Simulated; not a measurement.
The system is GaHO2.

```
Ga O H
1.0
     2.96465    0.00000    0.00000
     0.00000    4.33356    0.00000
     0.00000    0.00000    4.90007
Ga O H
2 4 2
Direct
  0.00000 0.77525 0.00125
  0.50000 0.22475 0.50125
  0.50000 0.00880 0.85026
  0.00000 0.99120 0.35026
  0.50000 0.49504 0.14305
  0.00000 0.50496 0.64305
  0.00000 0.69493 0.51875
  0.50000 0.30507 0.01875
```

The cell comes from a database or a generator and needn't be the stable form of this composition.

```yaml
Program: an electronic-structure code
Task: single point
Functional: PBE
Potentials_or_basis: built-in PAW
Cutoff: "420 eV (not typed: the program's choice for these potentials)"
k_mesh: 9 × 6 × 6
Occupations: fermi-dirac, width 0.05 eV
Spin: no spin polarisation
```

On this cell: pressure 7.9 GPa; largest force 0.217 eV/Å; band gap on the k mesh 3.41 eV, direct.

The same run follows on a disturbed copy (atoms moved at random, drawn with an rms of 0.05 Å):

```
CELL_PARAMETERS angstrom
2.96465 0.00000 0.00000
0.00000 4.33356 0.00000
0.00000 0.00000 4.90007
ATOMIC_POSITIONS crystal
Ga 0.99554 0.78101 0.99985
Ga 0.49285 0.21759 0.50054
O 0.49481 0.99270 0.84539
O 0.00348 0.98745 0.34984
O 0.50970 0.49160 0.14218
O 0.02120 0.50357 0.62424
H 0.00631 0.69654 0.52452
H 0.49439 0.30496 0.01786
```

Question: What changes?

Answer: The energy moves by +24.2 meV/atom; pressure 11.3 GPa; largest force 2.877 eV/Å; band gap on the k mesh 3.51 eV, indirect (least direct gap 3.52 eV).

Forces on the atoms (eV/Å):
```
Ga   0.111 -0.851  0.376
Ga   0.612  0.400 -0.352
O    0.119  0.779 -0.204
O   -0.349  0.135 -0.184
O   -0.184  0.038 -0.291
O   -0.492 -1.877  2.125
H    0.051  1.318 -1.417
H    0.133  0.057 -0.053
```

Stress tensor (GPa, compression positive):
```
 9.14  0.02  0.50
 0.02 13.10 -2.77
 0.50 -2.77 11.64
```

Caveats: odd divisions of the mesh miss points on the zone boundary, where band edges often lie, so the gap on the mesh can be too wide.

A k mesh can miss the band edges.

Time and hardware: of two timed runs behind this (PBE single point; inputs of 8 atoms), the shorter took 3 s of wall time and the longer 5.8 s, on 4 threads of Arm Neoverse V2. Launch command: `dft run input.yaml --threads 4 --pin off --max-ram 10240MiB --backend cpu --events-out ev --progress --plain --runs-dir out`. The hosts were shared with other jobs. The program was a development build.
